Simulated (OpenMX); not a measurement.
## ScB2 under changes of volume

One of the cells (10.284 Å³/atom); the others are scaled copies at fixed shape and fractional positions:

```xyz
3
Lattice="3.1709 0.0000 0.0000 -1.5854 2.7460 0.0000 0.0000 0.0000 3.5433" Properties=species:S:1:pos:R:3 pbc="T T T"
Sc    0.0000    0.0000    0.0000
B     1.5854    0.9153    1.7717
B     0.0000    1.8307    1.7717
```

- Program: OpenMX 3.8.5
- Functional: PBE
- Potentials or basis: OpenMX 2013 PBE set, Sc7.0-s3p2d2, B7.0-s2p2d1, fixed grid of 32 × 32 × 42 points
- k mesh: 11 × 11 × 9
- Occupations: fermi-dirac, width 0.05 eV
- Spin: no spin polarisation

| volume (Å³/atom) | energy over the lowest point (meV/atom) | largest force (eV/Å) |
| --- | --- | --- |
| 9.478 | ? | ? |
| 9.679 | 6.71 | 0.008 |
| 9.881 | 0.00 | 0.008 |
| 10.284 | 1.99 | 0.007 |
| 10.486 | 9.70 | 0.006 |
| 10.688 | 21.34 | 0.005 |

Q: What does the run at 9.478 Å³/atom give?

A: Energy over the lowest point 19.20 meV/atom; largest force 0.009 eV/Å.

Worked out: A Birch-Murnaghan fit of order 3 (a polynomial in V^(-2/3)) to the other rows has its minimum at 10.04 Å³/atom with B0 = V·E''(V) = 193 GPa and B' = 4.1 at fixed shape and positions, which overstates the stiffness. It gives 19.23 meV/atom at 9.478 Å³/atom, against the run's 19.20.

Energies are extrapolated to zero smearing.

Caveats: the basis of atomic orbitals isn't converged, which shifts pressures, moduli and gaps.

Run times: 6 timed runs behind this (PBE single point; inputs of 3 atoms) took 2.3 to 2.7 min of wall time each (median 2.5 min), on one thread of Arm Neoverse V2. Launch command: `openmx ScB2.dat -nt 1 > ScB2.std`. The hosts were shared with other jobs, which can slow a run.
